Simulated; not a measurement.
Crystal: CrAgS2.

```
CELL_PARAMETERS angstrom
1.74870 1.00961 6.82700
-1.74870 1.00961 6.82700
0.00000 -2.01922 6.82700
ATOMIC_POSITIONS crystal
Ag 0.84400 0.84400 0.84400
Cr 0.00000 0.00000 0.00000
S 0.26590 0.26590 0.26590
S 0.72870 0.72870 0.72870
```

| Item | Value |
| --- | --- |
| Program | unnamed code |
| Task | relaxation of cell and atoms |
| Functional | BLYP |
| Potentials or basis | built-in PAW |
| Cutoff | 420 eV (not typed: the program's choice for these potentials) |
| k mesh | 9 × 9 × 9 |
| Occupations | fermi-dirac, width 0.05 eV |
| Spin | collinear spin, ferromagnetic start |
| Starting moments | [0.0, 3.0, 0.0, 0.0] μB |

At the start: volume 18.08 Å³/atom.

**Question.** How do energy, volume and symmetry change on relaxing?

**Answer.** It ends after 8 steps and the volume is 19.77 Å³/atom (+9.3 %); space group R3m (No. 160, to 0.05 Å); moment 3.00 μB per cell.

The path:
| step | energy change (eV) | largest force (eV/Å) | volume (Å³) |
| --- | --- | --- | --- |
| 1 | 0.0000 | 0.4841 | 72.32 |
| 2 | -0.1318 | 0.2344 | 78.50 |
| 3 | -0.1446 | 0.1253 | 78.95 |
| 4 | -0.1459 | 0.0576 | 78.97 |
| 5 | -0.1461 | 0.0035 | 78.98 |
| 6 | -0.1488 | 0.0035 | 78.98 |
| 7 | -0.1488 | 0.0006 | 79.06 |
| 8 | -0.1488 | 0.0006 | 79.06 |

Final structure:
```
CELL_PARAMETERS angstrom
1.81468 1.04770 6.93054
-1.81468 1.04770 6.93054
0.00000 -2.09541 6.93054
ATOMIC_POSITIONS crystal
Ag 0.84508 0.84508 0.84508
Cr 0.99959 0.99959 0.99959
S 0.26792 0.26792 0.26792
S 0.72602 0.72602 0.72602
```

Caveat: the plane-wave basis is chosen anew once the cell has moved, so the energies of steps on either side of that aren't comparable; a cell with one magnetic atom can't hold antiferromagnetic order, which such compounds often take; the PAW data sets come from PBE, with cores solved anew for the run's functional, which leaves a small shift of forces and pressure.

Timing: the BLYP cell relaxation behind this (4 atoms in its input) took 2.2 min of wall time on 2 threads of Intel Xeon Platinum 8175M (Skylake/Cascade Lake), with a peak memory of 0.62 GiB. Launch command: `dft run input.yaml --threads 2 --pin off --max-ram 5632MiB --backend cpu --events-out ev --progress --plain --runs-dir out`. The host was shared, and the program was a development build.
